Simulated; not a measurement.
## Collinear states of VRu

The calculation used DFT PBE, scalar-relativistic, plane waves, PAW.

```xyz
2
Lattice="2.9600 0.0000 0.0000 0.0000 2.9600 0.0000 0.0000 0.0000 3.0900" Properties=species:S:1:pos:R:3 pbc="T T T"
V     1.4800    1.4800    1.5450
Ru    0.0000    0.0000    0.0000
```

- plane-wave cutoff: 420 eV
- Γ-centred k-mesh: 14×14×14
- occupation rule: Gaussian smearing, 0.1 eV
- list of starting moments (μB, in atom order): 3.5 0
- check for lower electronic states after the SCF: off

All runs keep this geometry, which isn't relaxed for the lowest state (largest force there 0.000 eV/Å, pressure 1.3 GPa) and needn't be a stable compound; relaxing each order can shift differences of a few meV. A propagation vector, in units of the reciprocal vectors, doubles the cell, which takes an equally dense mesh. Site moments are spin moments in atom-centred spheres that scale with the neighbour distance. The states are those that the runs reached from these starts; a lower one can exist.

Q: Starts tried: no spin; large parallel starting moments; antiferromagnetic, doubled cell, propagation vector (0, 0, 1/2); antiferromagnetic, doubled cell, propagation vector (0, 1/2, 0); antiferromagnetic, doubled cell, propagation vector (0, 1/2, 1/2). Which state comes out lowest, and what are the moments?

A: The lowest state is ferromagnetic, reached from the start “large parallel starting moments”, with site moments (μB) V +0.49. The next state lies only 1.11 meV/atom higher, which mesh, smearing and relaxation can turn, so the order isn't settled.

```
                                                            start ends energy above lowest (meV/atom) site moments (μB) gap on mesh (eV) P (GPa)
                                                          no spin non-magnetic                            1.11     none over 0.05             metal      0.8
                                  large parallel starting moments ferromagnetic                            0.00            V +0.49             metal      1.3
  antiferromagnetic, doubled cell, propagation vector (0, 0, 1/2) non-magnetic                            1.11     none over 0.05             metal      0.8
  antiferromagnetic, doubled cell, propagation vector (0, 1/2, 0) non-magnetic                            1.11     none over 0.05             metal      0.8
antiferromagnetic, doubled cell, propagation vector (0, 1/2, 1/2) non-magnetic                            1.11     none over 0.05             metal      0.8
```

Cost: 5 runs of about 7.2 core-minutes in all, on Arm Neoverse V1 (shared hosts).